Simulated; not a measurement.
**How far is PAW off for TiAu?**

```xyz
2
Lattice="3.2540 0.0000 0.0000 0.0000 3.2540 0.0000 0.0000 0.0000 3.2540" Properties=species:S:1:pos:R:3 pbc="T T T"
Ti    1.6270    1.6270    1.6270
Au    0.0000    0.0000    0.0000
```

Atoms are numbered in the order listed.

The cell is COD entry 1510312, as deposited and not checked against the literature; nothing was relaxed.

Spin polarisation is left out, and whether a magnetic state lies lower isn't shown here.

Spin–orbit coupling is left out, though it moves levels of the heavy atoms by tenths of an eV or more.

Levels of theory: DFT, PBE, PAW with the program's default frozen-core files, scalar-relativistic; DFT, PBE, all-electron PAW with datasets made for the crystal, scalar-relativistic; DFT, PBE, all-electron LAPW, scalar-relativistic.

For PAW: a Γ-centred 10×10×10 k mesh, Fermi–Dirac smearing of 0.08 eV, cutoff 420 eV, no spin polarisation. The crystal-made all-electron datasets (AE datasets) take a cutoff of 260 eV at this cell. LAPW targets a basis error of 1 meV/atom. The runs share mesh, smearing and spin set-up. Plane-wave (PAW) pressures include the program's estimate of the Pulay term.

Stress and pressure are positive in compression.

Levels count from the Fermi level.

```
                      quantity     PAW  AE datasets    LAPW
                pressure (GPa)    1.43         1.41    1.41
highest filled level at Γ (eV)  -4.345       -4.343  -4.343
  lowest empty level at Γ (eV)   0.278        0.278   0.279
highest filled level at R (eV)  -1.882       -1.882  -1.882
  lowest empty level at R (eV)   2.193        2.193   2.193
```

Time and hardware: 3 timed runs behind this (inputs of 2 atoms) took 14 to 30 s of wall time each, on one thread of AMD EPYC 7R13 (Zen 3). Launch command: `dft run input.yaml --threads 1 --pin off --max-ram 2048MiB --backend cpu --events-out ev --progress --plain --runs-dir out`. The hosts were shared, and the program was a development build.
